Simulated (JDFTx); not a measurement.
The system is TiRu.

```
CELL_PARAMETERS angstrom
3.06700 0.00000 0.00000
0.00000 3.06700 0.00000
0.00000 0.00000 3.06700
ATOMIC_POSITIONS crystal
Ru 0.00000 0.00000 0.00000
Ti 0.50000 0.50000 0.50000
```

- Program: JDFTx 1.7.0 (patched build)
- Task: single point
- Functional: PBE
- Potentials or basis: PseudoDojo-SR-PBE-0.5-standard
- Cutoff: 1143 eV
- Density cutoff: 9143 eV
- k mesh: 9 × 9 × 9
- Occupations: fermi-dirac, width 0.05 eV
- Spin: no spin polarisation

On this cell: pressure 3.4 GPa; largest force zero by symmetry; band gap on the k mesh none (metal or under the smearing width).

The same run follows on a disturbed copy (atoms moved at random, drawn with an rms of 0.05 Å):

```
CELL_PARAMETERS angstrom
3.06700 0.00000 0.00000
0.00000 3.06700 0.00000
0.00000 0.00000 3.06700
ATOMIC_POSITIONS crystal
Ru 0.98880 0.01720 0.99816
Ti 0.48661 0.48648 0.50105
```

Task: What changes?

Result: The energy (extrapolated to zero smearing) moves by +13.4 meV/atom; pressure 4.0 GPa; largest force 0.573 eV/Å; band gap on the k mesh none (metal or under the smearing width).

Forces on the atoms (eV/Å):
```
Ru  -0.040 -0.569  0.053
Ti   0.041  0.569 -0.053
```

Stress tensor (GPa, compression positive):
```
 4.09  0.03  0.00
 0.03  3.82 -0.04
 0.00 -0.04  4.09
```

Of two timed runs behind this (PBE single point; inputs of 2 atoms), the shorter took 85 s of wall time and the longer 15 min, on one thread of Arm Neoverse V2. Launch command: `jdftx -c 1 -i TiRu.in -o TiRu.out`. The hosts were shared with other jobs, which can slow a run.
